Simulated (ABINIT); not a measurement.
Crystal: YN.

```xyz
2
Lattice="0.0000 2.6480 2.6480 2.6480 0.0000 2.6480 2.6480 2.6480 0.0000" Properties=species:S:1:pos:R:3 pbc="T T T"
Y     0.0000    0.0000    0.0000
N     1.3240    1.3240    1.3240
```

The cell comes from a database or a generator and needn't be the stable form of this composition.

Base run:

```yaml
Program: ABINIT 10.8.3 (patched build)
Functional: PBE
Potentials_or_basis: JTH PAW PBE v2.0
Cutoff: 707 eV
k_mesh: 9 × 9 × 9
Occupations: fermi-dirac, width 0.05 eV
Spin: no spin polarisation
```

Its results: band gap on the k mesh 2.10 eV, indirect (least direct gap 2.32 eV); pressure -1.1 GPa.

Task: The run is repeated on the same cell with these changes: functional from PBE to PBEsol. What comes out?

Result: Band gap on the k mesh 2.00 eV, indirect (least direct gap 2.25 eV); pressure -4.5 GPa.

PBEsol binds more tightly than PBE, so the same cell stands under less pressure.

Caveats: an odd mesh through Γ misses points on the zone boundary, where band edges often lie (some runs); the PAW data sets were made with another functional, which shifts forces and pressure a little (some runs).

Wall-clock times with 2 atoms in the input: PBE single point, 13 s; PBEsol band structure, 34 s. They ran on one thread of AMD EPYC 9R45 (Zen 5). Launch command: `abinit run.abi > log 2>&1`. This isn't a like-for-like benchmark. The hosts were shared, so the times are rough.
